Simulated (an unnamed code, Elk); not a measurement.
# Deep levels in HfRu

```
Hf Ru
1.0
     3.22500    0.00000    0.00000
     0.00000    3.22500    0.00000
     0.00000    0.00000    3.22500
Hf Ru
1 1
Direct
  0.00000 0.00000 0.00000
  0.50000 0.50000 0.50000
```

Atom numbers follow the list: Hf1, Ru2.

The cell is COD entry 1523508, as deposited and not checked against the literature; nothing was relaxed.

All numbers below come from Elk 11.2.3 with local patches, DFT, PBE, all-electron APW+lo, Dirac cores, scalar-relativistic bands.

Numerical set-up: a Γ-centred 10×10×10 k mesh, Fermi–Dirac smearing of 0.0272 eV, R·Kmax = 8 on the mean sphere radius, lmax = 10, no spin polarisation; the unnamed code's LAPW agrees with Elk's plain run of this crystal in finding no gap (where the two part, Elk's levels and gaps are left out).

Levels are Kohn–Sham eigenvalues in eV below the Fermi level. Cores are solved by the Dirac equation on point nuclei, without Breit or QED terms; the bands are scalar-relativistic. These are initial-state values: measured binding energies are usually larger (except deep s levels of the heaviest atoms), while splittings and shifts carry over better.

Hf1 (sphere radius 2.52 bohr, 69.83 e inside): 1s 65197.2, 2s 11138.8, 2p1/2 10637.2, 2p3/2 9445.2, 3s 2534.2, 3p1/2 2312.0, 3p3/2 2056.6, 3d3/2 1681.03, 3d5/2 1625.32, 4s 506.64, 4p1/2 415.65, 4p3/2 357.19, 4d3/2 207.78, 4d5/2 197.07
Ru2 (sphere radius 2.34 bohr, 42.22 e inside): 1s 21923.0, 2s 3148.6, 2p1/2 2909.0, 2p3/2 2778.1, 3s 551.66, 3p1/2 458.73, 3p3/2 436.52, 3d3/2 272.10, 3d5/2 267.77

Task: What are the spin–orbit splittings of the core shells of Ru2?

Result: 2p 130.9 eV, 3p 22.2 eV, 3d 4.3 eV.

Shifts from these values (positive: deeper below the Fermi level) under changes of the run:

```tsv
change	Hf1 1s (eV)	Hf1 4d5/2 (eV)	Ru2 1s (eV)	Ru2 3d5/2 (eV)
volume scaled by 1.04	+0.14	+0.13	0.00	-0.01
volume scaled by 0.98	-0.06	-0.06	0.00	+0.01
functional LDA	?	-0.40	-29.26	+0.12
volume scaled by 1.02	+0.07	+0.06	0.00	-0.01
functional PBEsol	?	-0.24	-13.08	0.00
volume scaled by 0.96	-0.12	-0.11	+0.01	+0.02
```

Task: What belongs in the row "functional LDA", column "Hf1 1s (eV)"?

Result: -56.24.

Task: Give the missing entry: row "functional PBEsol", column "Hf1 1s (eV)".

Result: -24.69.

Wall-clock times with 2 atoms in the input: unnamed code, 44 s, on one thread of Arm Neoverse N1 or Arm Neoverse V1 (where recorded). Some hosts were shared with other jobs. The unnamed code was a development build.
